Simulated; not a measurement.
# SrHfO3 (Pm-3m): charge-density difference against the sublattices in Python

The task is a charge-density difference against the sublattices, for SrHfO3 (Pm-3m).

Computed with an electronic-structure code through its Python package. Level of theory: DFT LDA, plane waves, PAW.

## Step 1: The structure

The structure is cubic, space group Pm-3m (No. 221). Conventional cell: a = 4.114 Å, b = 4.114 Å, c = 4.114 Å, α = 90.00°, β = 90.00°, γ = 90.00°. Sr (site symmetry m-3m) is surrounded by 12 O at 2.91 Å. Around Hf (site symmetry m-3m) lie 6 O at 2.06 Å. Around O (site symmetry 4/mmm) lie 2 Hf at 2.06 Å and 4 Sr at 2.91 Å.

No structure file is read: the coordinates are typed or built in the script.

## Step 2: The code

Input file drho_srhfo3.py:

```python
"""Density of SrHfO3 less that of its sublattices."""

import warnings

import dft as az
import numpy as np

OCCUPATIONS = "fermi_dirac"
SMEARING_WIDTH = 0.1
XC = "LDA"
CUTOFF_EV = 460
MESH = (4, 4, 4)

VECTORS = np.array([
    [4.1138, 0.0, 0.0],
    [0.0, 4.1138, 0.0],
    [0.0, 0.0, 4.1138],
])
SITES = [
    ("Sr", (0.5, 0.5, 0.5)),
    ("Hf", (0.0, 0.0, 0.0)),
    ("O", (0.5, 0.0, 0.0)),
    ("O", (0.0, 0.5, 0.0)),
    ("O", (0.0, 0.0, 0.5)),
]


def make_crystal(cell):
    crystal = az.Crystal(lattice=az.Lattice.of(cell))
    for symbol, position in SITES:
        crystal = crystal.atom(symbol, position)
    return crystal

warnings.simplefilter("ignore", az.DeckWarning)

# same cell, cutoff and mesh for the crystal and its parts
def solve(crystal):
    return (
        crystal.calculation()
        .occupations(OCCUPATIONS, width=SMEARING_WIDTH)
        .functional(XC)
        .scf(lower_state_search="standard")
        .basis(CUTOFF_EV, grid_basis="typed")
        .kpoints(*MESH)
        .density()
        .run(threads=1)
    )


whole = solve(make_crystal(VECTORS))
difference = whole.density().channels[0].density_e_per_ang3.copy()
binding = whole.report["free_energy_ev"]
for element in ["Sr", "Hf", "O"]:
    part = az.Crystal(lattice=az.Lattice.of(VECTORS))
    for symbol, position in SITES:
        if symbol == element:
            part = part.atom(symbol, position)
    alone = solve(part)
    difference -= alone.density().channels[0].density_e_per_ang3
    binding -= alone.report["free_energy_ev"]
    print(f"{element} sublattice: {alone.report['n_electrons']:g} electrons, {alone.report['n_iterations']} iterations")

voxel = abs(np.linalg.det(VECTORS)) / difference.size
print(f"energy of the crystal less its unpolarised sublattices: {binding / len(SITES):.4f} eV/atom")
print(f"net charge of the difference {difference.sum() * voxel:.5f} e, charge moved {0.5 * np.abs(difference).sum() * voxel:.3f} e")
print(f"extremes {difference.min():.4f} and {difference.max():.4f} e/A^3")
for (symbol, position) in SITES:
    index = tuple(int(round(p * n)) % n for p, n in zip(position, difference.shape))
    print(f"  change of the pseudo-density at the grid point nearest {symbol}: {difference[index]:+.4f} e/A^3")
profile = difference.mean(axis=(0, 1))
print("planar mean along the third vector:", np.round(profile[:: max(len(profile) // 12, 1)], 4))
```

## Step 3: What the engine is handed

The package turns the script's settings into the engine's input (first run):

```yaml
crystal:
  lattice:
    - [4.1138, 0.0, 0.0]
    - [0.0, 4.1138, 0.0]
    - [0.0, 0.0, 4.1138]
  atoms:
    - { symbol: Sr, position: [0.5, 0.5, 0.5] }
    - { symbol: Hf, position: [0.0, 0.0, 0.0] }
    - { symbol: O, position: [0.5, 0.0, 0.0] }
    - { symbol: O, position: [0.0, 0.5, 0.0] }
    - { symbol: O, position: [0.0, 0.0, 0.5] }
basis:
  ecutwfc: 460.0
  fft_grid_basis: typed
kpoints:
  mp_grid:
    grid: [4, 4, 4]
hamiltonian:
  xc: lda
scf:
  lower_state_search: standard
  occupations:
    method: fermi_dirac
    width: 0.1
output:
  write_density: true
```

## Step 4: Running it

Started as:

```
python drho_srhfo3.py
```

The program printed:

```text
Sr sublattice: 10 electrons, 6 iterations
Hf sublattice: 26 electrons, 6 iterations
O sublattice: 18 electrons, 7 iterations
energy of the crystal less its unpolarised sublattices: -7.1238 eV/atom
net charge of the difference -0.00000 e, charge moved 1.356 e
extremes -0.1319 and 0.4918 e/A^3
  change of the pseudo-density at the grid point nearest Sr: -0.0618 e/A^3
  change of the pseudo-density at the grid point nearest Hf: -0.1319 e/A^3
  change of the pseudo-density at the grid point nearest O: -0.0058 e/A^3
  change of the pseudo-density at the grid point nearest O: -0.0058 e/A^3
  change of the pseudo-density at the grid point nearest O: -0.0058 e/A^3
planar mean along the third vector: [ 0.0383  0.0244  0.0005 -0.0177 -0.0179 -0.0069  0.003  -0.0045 -0.0045
  0.003  -0.0069 -0.0179 -0.0177  0.0005  0.0244]
```

Wall time 4.5 s (1 thread of Arm Neoverse V1, shared host); peak memory 0.38 GiB.

## Step 5: What changed from run to run

The engine's inputs for the other runs:

Run 2, against run 1:

```diff
@@ -8,4 +7,0 @@
-    - { symbol: Hf, position: [0.0, 0.0, 0.0] }
-    - { symbol: O, position: [0.5, 0.0, 0.0] }
-    - { symbol: O, position: [0.0, 0.5, 0.0] }
-    - { symbol: O, position: [0.0, 0.0, 0.5] }
```

Run 3, against run 1:

```diff
@@ -7 +6,0 @@
-    - { symbol: Sr, position: [0.5, 0.5, 0.5] }
@@ -9,3 +7,0 @@
-    - { symbol: O, position: [0.5, 0.0, 0.0] }
-    - { symbol: O, position: [0.0, 0.5, 0.0] }
-    - { symbol: O, position: [0.0, 0.0, 0.5] }
```

Run 4, against run 1:

```diff
@@ -7,2 +6,0 @@
-    - { symbol: Sr, position: [0.5, 0.5, 0.5] }
-    - { symbol: Hf, position: [0.0, 0.0, 0.0] }
```

## Step 6: What the script built

Run 4 starts from these 3 atoms:

```xyz
3
Lattice="4.114 0.000 0.000 0.000 4.114 0.000 0.000 0.000 4.114" Properties=species:S:1:pos:R:3 pbc="T T T"
O     2.057    0.000    0.000
O     0.000    2.057    0.000
O     0.000    0.000    2.057
```

## Step 7: The engine's runs

From the records of these 4 runs:

```csv
run,system,energy (eV/atom),volume (Å³/atom),SCF cycles,CPU time (s)
1,SrHfO3 (5 atoms),-4119.2979,13.92,7,1.8
2,Sr (1 atom),-3443.7779,69.62,6,0.41
3,Hf (1 atom),-15471.8318,69.62,6,0.67
4,O (3 atoms),-548.4202,23.21,7,0.58
```

Energies are free energies F = E - TS of the smeared occupations. Totals carry meaning only in balanced differences at one level of theory.

## Step 8: Results

| quantity | value |
| --- | --- |
| charge moved | 1.356 e |
| crystal less its sublattices | -7.1238 eV/atom |
| runs compared | 4 |

All 4 runs converged (6 to 7 cycles). Caveats:
- These settings explore the input space; cutoff and mesh may be short of convergence.
- Spin is left out of this run.
- Spin-orbit coupling, which matters for elements this heavy, is left out.
- Grid values close to the nuclei reflect the PAW or pseudopotential construction, not the all-electron fields.
- The starting cell is as deposited in a crystallographic database.
- The fields are smooth valence densities, so values at the nuclei aren't all-electron ones; the sublattices are artificial, unpolarised references.
